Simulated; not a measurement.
## SnS: computed properties

Level of theory: DFT PBEsol, scalar-relativistic, plane waves, PAW.

Settings: cutoff 420 eV, Γ-centred mesh 4×8×8 on the computed 4-atom cell, Gaussian smearing of 0.02 eV; no spin polarisation.

The structure is relaxed at this level of theory with its symmetry kept. This form isn't the usual stable structure of the compound.

Space group Aem2 (No. 39). a = 10.993 Å, b = 5.736 Å, c = 5.758 Å, α = 90.00°, β = 90.00°, γ = 90.00°
| atom | site | symmetry | x | y | z |
| --- | --- | --- | --- | --- | --- |
| Sn | 4c | .m. | 0.1287 | 0.2500 | 0.0011 |
| S | 4c | .m. | 0.1036 | 0.7500 | 0.0229 |

```
Space group                                                                                                                                 : Aem2 (No. 39)
Volume per atom                                                                                                                             : 45.39 Å³
Formation energy from the elements' standard states (uncorrected)                                                                           : -0.391 eV/atom
Kohn–Sham band gap                                                                                                                          : 1.28 eV, indirect from (-0.500, 0.000, 0.392) to (0.500, 0.001, 0.401) (the valley at (0.000, 0.393, 0.000) lies within 0.03 eV, so the order isn't resolved)
Löwdin character of the top 1 eV of the valence band                                                                                        : S 3p 55 %, Sn 5s 22 %, Sn 5p 19 %
Löwdin character of the lowest 1 eV of the conduction band                                                                                  : Sn 5p 75 %, S 3s 9 %, S 3p 9 %, unprojected 5 %
Electron masses at the edge by Cartesian direction of the standard setting (m_e; degenerate bands sorted by energy; no spin-orbit coupling) : x: over 30; y: 0.14; z: 0.16
Hole masses at the edge by Cartesian direction of the standard setting (m_e; degenerate bands sorted by energy; no spin-orbit coupling)     : x: over 30; y: 0.14; z: 0.16
Bader charges (e)                                                                                                                           : Sn (2 in the cell) 0.97, S (2 in the cell) -0.97
```

Each cell of SnS holds layers, and where no dispersion correction was added their binding is poorly described.

1 further run of this set didn't finish or converge.

Run times: 10 of the runs behind this (inputs of 2 to 32 atoms) took 4.3 s to 3.5 min of wall time each (median 2.8 min), on 1 to 8 threads of Arm Neoverse V1 or Intel Xeon 6975P-C (Granite Rapids), where recorded. For example: PBEsol cell relaxation, 2.2 min on one thread; PBEsol fixed-volume relaxation (4 runs), 3.3 to 3.5 min each on one thread; PBEsol single point, 3.5 min on one thread. Launch command of the longest: `dft run input.yaml --threads 1 --pin off --max-ram 2560MiB --backend cpu --events-out ev --progress --plain --runs-dir out`. Each time covers all that its run computed. Some hosts were shared, and the program was a development build.
